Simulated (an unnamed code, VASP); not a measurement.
# Al2O3 in VASP and in the unnamed code

INCAR

```
PREC     = Accurate       # precision mode
ENCUT    = 600            # plane-wave cutoff, eV
EDIFF    = 1E-6           # SCF threshold, eV
ISMEAR   = -1             # smearing method
SIGMA    = 0.05           # smearing width, eV
LREAL    = False          # projectors in reciprocal space
LASPH    = True           # aspherical terms in the spheres
NELM     = 100            # most SCF steps
ALGO     = Normal         # electronic algorithm
ISIF     = 3              # what is computed and relaxed
LWAVE    = False          # write WAVECAR
LCHARG   = False          # write CHGCAR
IBRION   = 2              # ionic algorithm
NSW      = 40             # ionic steps
EDIFFG   = -0.01          # ionic threshold
```

KPOINTS

```
Automatic mesh
0
Gamma
  7 7 7
```

File POSCAR:

```
Al2O3
1.0
    2.3988000139      1.3849478338      4.4627087000
   -2.3988000139      1.3849478338      4.4627087000
    0.0000000000     -2.7698956675      4.4627087000
Al O
4 6
Direct
    0.6931981500      0.6931981500      0.6931981500
    0.3068018500      0.3068018500      0.3068018500
    0.5000000000      0.5000000000      0.5000000000
    0.0000000000      0.0000000000      0.0000000000
    0.1079725200      0.3960377100      0.7203614700
    0.2796385300      0.8920274800      0.6039622900
    0.6039622900      0.2796385300      0.8920274800
    0.3960377100      0.7203614700      0.1079725200
    0.7203614700      0.1079725200      0.3960377100
    0.8920274800      0.6039622900      0.2796385300
```

File input.yaml:

```yaml
crystal:
  lattice:
    - [2.3988000139, 1.3849478338, 4.4627087]
    - [-2.3988000139, 1.3849478338, 4.4627087]
    - [0.0, -2.7698956675, 4.4627087]
  atoms:
    - { symbol: Al, position: [0.69319815, 0.69319815, 0.69319815] }
    - { symbol: Al, position: [0.30680185, 0.30680185, 0.30680185] }
    - { symbol: Al, position: [0.5, 0.5, 0.5] }
    - { symbol: Al, position: [0.0, 0.0, 0.0] }
    - { symbol: O, position: [0.10797252, 0.39603771, 0.72036147] }
    - { symbol: O, position: [0.27963853, 0.89202748, 0.60396229] }
    - { symbol: O, position: [0.60396229, 0.27963853, 0.89202748] }
    - { symbol: O, position: [0.39603771, 0.72036147, 0.10797252] }
    - { symbol: O, position: [0.72036147, 0.10797252, 0.39603771] }
    - { symbol: O, position: [0.89202748, 0.60396229, 0.27963853] }
hamiltonian:
  xc: lda
  pseudopotentials: { kind: paw }
kpoints:
  mp_grid: { grid: [7, 7, 7] }
scf:
  occupations: { method: fermi_dirac, width: 0.05 }
output:
  forces: true
  stress: true
  eigenvalues: true
relax:
  f_tol: 0.01
  max_steps: 40
  cell: { stress_tol: 0.05 }
```

Measurements of this composition are mostly on another form, of space group No. 167.

Alike in both runs: task relaxation of cell and atoms; functional LDA; k mesh 7 × 7 × 7; occupations fermi-dirac, width 0.05 eV; no spin polarisation.

|  | VASP | unnamed code |
| --- | --- | --- |
| version | VASP 6.6.1 | unnamed code |
| potentials or method | VASP PAW LDA potentials, release 64 (Al, O) | unnamed-code PAW |
| plane-wave cutoff (eV) | 600 | 420 |
| valence electrons in the cell | 48 | 48 |

The unnamed code gave:

```
gap on the k mesh at the Fermi level, each at its own relaxed structure (eV) : 6.18
relaxed volume (Å³/atom)                                                     : 8.74
relaxed cell length with the largest relative difference (Å)                 : 5.217
energy change over the relaxation (meV/atom)                                 : -2
```

Question: Estimate VASP's values.

Answer: gap on the k mesh at the Fermi level, each at its own relaxed structure (eV): 6.16; relaxed volume (Å³/atom): 8.75; relaxed cell length with the largest relative difference (Å): 5.219; energy change over the relaxation (meV/atom): -2.

Caveats: an odd mesh through Γ misses points on the zone boundary, where band edges often lie (VASP); odd divisions of the mesh miss points on the zone boundary, where band edges often lie, so the gap on the mesh can be too wide (unnamed code); the plane-wave basis is chosen anew once the cell has moved, so the energies of steps on either side of that aren't comparable (unnamed code); the pressure holds a Pulay correction of +1.2 GPa for the finite cutoff (unnamed code); the PAW data sets come from PBE, with cores solved anew for the run's functional, which leaves a small shift of forces and pressure (unnamed code).

Time and hardware:

- unnamed code: 19 s of wall time on 4 threads of an Arm Neoverse V1, started by `dft run input.yaml --threads 4 --pin off --max-ram 11264MiB --backend cpu --events-out ev --progress --plain --runs-dir out`.

Each run was timed once on a host shared with other jobs, which can slow it. The unnamed code's time covers its whole relaxation, of 7 steps. The unnamed code was a development build.
